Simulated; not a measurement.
A plane-wave DFT run (scalar-relativistic PAW potentials unless the input names others): input and command.

```yaml
crystal:
  lattice:
    - [2.5115635512, 0.0, 0.0]
    - [-1.2557817756, 2.1750778385, 0.0]
    - [0.0, 0.0, 8.3607135973]
  atoms:
    - { symbol: C, position: [0.3333333333, 0.6666666667, 0.0313659012] }
    - { symbol: C, position: [0.3333333333, 0.6666666667, 0.5313659012] }
    - { symbol: C, position: [0.6666666667, 0.3333333333, 0.2921305326] }
    - { symbol: C, position: [0.6666666667, 0.3333333333, 0.7706012698] }
    - { symbol: C, position: [0.3333333333, 0.6666666667, 0.2286027006] }
    - { symbol: C, position: [0.3333333333, 0.6666666667, 0.708665497] }
    - { symbol: C, position: [0.6666666667, 0.3333333333, 0.4726966431] }
    - { symbol: C, position: [0.6666666667, 0.3333333333, 0.9645715545] }
basis:
  ecutwfc: "40 Ry/bohr"
kpoints:
  mp_grid: { grid: [12, 12, 4] }
hamiltonian:
  xc: pbe
scf:
  occupations: { method: gaussian, width: 0.05 }
  max_iter: 75
output:
  forces: true
  eigenvalues: true
  stress: true
```

```bash
dft run input.yaml --threads 2 --pin off --max-ram 5120MiB --backend cpu --events-out ev --progress --plain --runs-dir out
```

Question: What will the program do with this input?

Answer: The program refuses it, because of a cutoff in the wrong unit (basis.ecutwfc: 420 → "40 Ry/bohr"). With the sound run's settings it is accepted.

Abridged log:
```
Error: YAML parse error: error: line 16 column 12: unknown unit factor `Ry/bohr`
  --> <input>:16:12
   |
14 |     - { symbol: C, position: [0.6666666667, 0.3333333333, 0.9645715545] }
15 | basis:
16 |   ecutwfc: "40 Ry/bohr"
   |            ^ unknown unit factor `Ry/bohr`
17 | kpoints:
18 |   mp_grid: { grid: [12, 12, 4] }
   |
```